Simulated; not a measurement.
# AlAs, one cell by several methods

```yaml
crystal:
  lattice:
    - [0.00000, 2.83040, 2.85870]
    - [2.83040, 0.00000, 2.85870]
    - [2.83040, 2.83040, 0.00000]
  atoms:
    - { symbol: Al, position: [0.00000, 0.00000, 0.00000] }
    - { symbol: As, position: [0.75000, 0.75000, 0.75000] }
```

Atom numbers follow the list: Al1, As2.

The conventional cell has a = 4.003 Å, b = 4.003 Å, c = 5.717 Å, α = 90.00°, β = 90.00°, γ = 90.00°. Around Al (atom 1) lie 4 As at 2.46 Å. As (atom 2) is surrounded by 4 Al at 2.46 Å.

The cell is COD entry 1540257, as deposited and not checked against the literature; nothing was relaxed. The listed cell was then made from it by scaling, straining or moving an atom.

Levels of theory: DFT, PBE, PAW with the program's default frozen-core files, scalar-relativistic; DFT, PBE, all-electron PAW with datasets made for the crystal, scalar-relativistic; DFT, PBE, all-electron LAPW, scalar-relativistic.

For PAW: a Γ-centred 10×10×10 k mesh, Fermi–Dirac smearing of 0.05 eV, cutoff 420 eV, no spin polarisation. The crystal-made all-electron datasets (AE datasets) take a cutoff of 200 eV at this cell. LAPW targets a basis error of 0.5 meV/atom. The runs share mesh, smearing and spin set-up. Plane-wave (PAW) pressures include the program's estimate of the Pulay term.

Stress and pressure are positive in compression.

| quantity | PAW | AE datasets | LAPW |
| --- | --- | --- | --- |
| pressure (GPa) | 1.82 | 1.80 | 1.81 |
| stress xx (GPa) | 2.01 | 1.99 | 1.99 |
| stress zz (GPa) | 1.46 | 1.44 | 1.44 |
| band gap (eV) | 1.430 | 1.428 | 1.428 |
| field gradient Vzz at Al1 (10²¹ V/m²) | -0.08 | -0.08 | – |
| field gradient Vzz at As2 (10²¹ V/m²) | 0.27 | 0.27 | – |

Cost: 3 timed runs behind this (inputs of 2 atoms) took 5.1 to 26 s of wall time each, on one thread of Intel Xeon Platinum 8488C (Sapphire Rapids). Launch command: `dft run input.yaml --threads 1 --pin off --max-ram 3072MiB --backend cpu --events-out ev --progress --plain --runs-dir out`. The hosts were shared, so the times are rough. The program was a development build.
